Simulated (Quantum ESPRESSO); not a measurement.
**HfRu under changes of volume**

One of the cells (16.896 Å³/atom); the others are scaled copies at fixed shape and fractional positions:

```
CELL_PARAMETERS angstrom
3.23300 0.00000 0.00000
0.00000 3.23300 0.00000
0.00000 0.00000 3.23300
ATOMIC_POSITIONS crystal
Hf 0.00000 0.00000 0.00000
Ru 0.50000 0.50000 0.50000
```

```yaml
Program: Quantum ESPRESSO 7.5
Functional: PBE
Potentials_or_basis: SSSP 1.3 efficiency PBE
Cutoff: 816 eV
Density_cutoff: 3265 eV
k_mesh: 8 × 8 × 8
Occupations: fermi-dirac, width 0.05 eV
Spin: no spin polarisation
```

| volume (Å³/atom) | energy over the lowest point (meV/atom) | pressure (GPa) |
| --- | --- | --- |
| 15.882 | 61.30 | 16.9 |
| 16.220 | 30.76 | 11.6 |
| 16.558 | 10.96 | 6.8 |
| 16.896 | 1.03 | 2.4 |
| 17.234 | 0.00 | -1.5 |
| 17.572 | ? | ? |
| 17.910 | 21.01 | -8.3 |

Q: What does the run at 17.572 Å³/atom give?

A: Energy over the lowest point 6.93 meV/atom; pressure -5.1 GPa.

Worked out: A Birch-Murnaghan fit of order 3 (a polynomial in V^(-2/3)) to the other rows has its minimum at 17.11 Å³/atom with B0 = V·E''(V) = 199 GPa and B' = 4.1. It gives 6.88 meV/atom at 17.572 Å³/atom, against the run's 6.93, and -dE/dV = -5.0 GPa, against -5.1.

Energies are extrapolated to zero smearing.

Cost: 7 timed runs behind this (PBE single point; inputs of 2 atoms) took 15 to 18 s of wall time each (median 16 s), on one thread of Arm Neoverse V1. Launch command: `OMP_NUM_THREADS=1 pw.x -in pw.in > pw.out`. The hosts were shared with other jobs, which can slow a run.
